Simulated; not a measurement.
# ZnNi: how the free axis answers a strain

ZnNi, P4/mmm, a = 2.713 Å, c = 3.280 Å. The structure is a COD entry; whether it is the stable form wasn't checked. The program: PBE, PAW, 420 eV, Γ-centred 16×16×12 mesh on 2 atoms, Gaussian smearing 0.10 eV; no spin polarisation. Series: uniaxial strain along a, with b, c and atoms relaxed; x is the strain in per cent. y is the change of c in per cent of 3.280 Å.

```
x (%) y (%)
 -3.0   2.84
 -2.0   1.95
 -1.0   0.98
  0.0   0.00
  1.0  -0.88
  2.0  -1.70
  3.0      ?
```

Fit y = c1 x + c2 x² to the other rows, say what c1 measures, and predict the missing y.

Least squares on the rows shown. y = −0.9020 x + 0.02004 x². So −c1 = 0.902 is Poisson's ratio for this pair of axes, over the isotropic limit of 0.5, which a direction in an anisotropic crystal may pass. Along b the same runs (not shown) give -0.16: b grows with the strained axis. With a term in x³ added, the coefficient of x becomes -0.9514, 5 % more, which shows how far this figure hangs on the form. At x = 3.0 the fit asked for gives -2.53 %. The run gave -2.56 %, so the fit is 0.03 % too high, within the rms miss on the fitted rows (0.05 %).

Wall-clock times with 2 atoms in the input, where recorded: PBE single point, 7.3 s; PBE cell relaxation (6 runs), 80 to 85 s each. They ran on one thread (processor not recorded). This isn't a like-for-like benchmark. The program was a development build.
